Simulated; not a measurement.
Co3Sn2S2:

```
Sn Co S
1.0
     2.67869    1.54655    4.37580
    -2.67869    1.54655    4.37580
     0.00000   -3.09309    4.37580
Sn Co S
2 3 2
Direct
  0.00000 0.00000 0.00000
  0.50000 0.50000 0.50000
  0.00000 0.50000 0.00000
  0.50000 0.00000 0.00000
  0.00000 0.00000 0.50000
  0.71700 0.71700 0.71700
  0.28300 0.28300 0.28300
```

- Program: an electronic-structure code
- Task: relaxation of cell and atoms
- Functional: PBEsol
- Potentials or basis: built-in PAW
- Cutoff: 420 eV (not typed: the program's choice for these potentials)
- k mesh: 6 × 6 × 6
- Occupations: fermi-dirac, width 0.05 eV
- Spin: collinear spin, ferromagnetic start
- Starting moments: [0.0, 0.0, 2.0, 2.0, 2.0, 0.0, 0.0] μB

At the start: volume 15.54 Å³/atom.

Where does the relaxation end?

It ends after 6 steps and the volume is 14.99 Å³/atom (-3.6 %); space group R-3m (No. 166, to 0.05 Å); moment 0.89 μB per cell.

The path:
| step | energy change (eV) | largest force (eV/Å) | volume (Å³) |
| --- | --- | --- | --- |
| 1 | 0.0000 | 0.7545 | 108.77 |
| 2 | -0.0688 | 0.5018 | 104.24 |
| 3 | -0.0818 | 0.0655 | 104.95 |
| 4 | -0.0823 | 0.0046 | 104.91 |
| 5 | -0.0823 | 0.0054 | 104.90 |
| 6 | -0.0804 | 0.0055 | 104.90 |

Final structure:
```xyz
7
Lattice="2.6455 1.5274 4.3269 -2.6455 1.5274 4.3269 0.0000 -3.0547 4.3269" Properties=species:S:1:pos:R:3 pbc="T T T"
Sn    0.0000    0.0000    0.0000
Sn    0.0000    0.0000    6.4903
Co   -1.3227    0.7637    2.1634
Co    1.3227    0.7637    2.1634
Co    0.0000   -1.5274    2.1634
S     0.0000    0.0000    9.3235
S     0.0000    0.0000    3.6571
```

Caveat: the plane-wave basis is chosen anew once the cell has moved, so the energies of steps on either side of that aren't comparable; the PAW data sets come from PBE, with cores solved anew for the run's functional, which leaves a small shift of forces and pressure.

Time and hardware: the PBEsol cell relaxation behind this (7 atoms in its input) took 57 s of wall time on 4 threads of AMD EPYC 7R43 (Zen 3), with a peak memory of 0.76 GiB. Command: `dft run input.yaml --threads 4 --pin off --max-ram 11264MiB --backend cpu --events-out ev --progress --plain --runs-dir out`. The host was shared, and the program was a development build.
